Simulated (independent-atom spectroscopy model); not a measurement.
Simulated ion backscattering from a thin film (Rutherford cross sections with L'Ecuyer screening, mean atomic weights, no energy loss or resonances); ideal resolution, and atoms about as light as the ion give no peak. Conditions: 2 MeV ⁷Li ions, scattering angle 120°.

Question: Which composition gives this spectrum?

```tsv
energy (keV)	relative intensity
481	2.2
1645	32.4
1808	100.0
```

In this model the signal per atom, relative to the largest, is 0.00746 for the peak at 481, 0.324 for the peak at 1645, 1.00 for the peak at 1808.

A. AgBiO₂
B. AgBiO₃
C. Ag₂BiO₃
D. Ag₂Bi₃O₂

Answer: B. Assignments: 481 O, 1645 Ag, 1808 Bi. Intensity over signal per atom gives O 2.2/0.00746 ≈ 300, Ag 32.4/0.324 ≈ 100, Bi 100.0/1.00 ≈ 100, in the ratio 3 : 1 : 1.
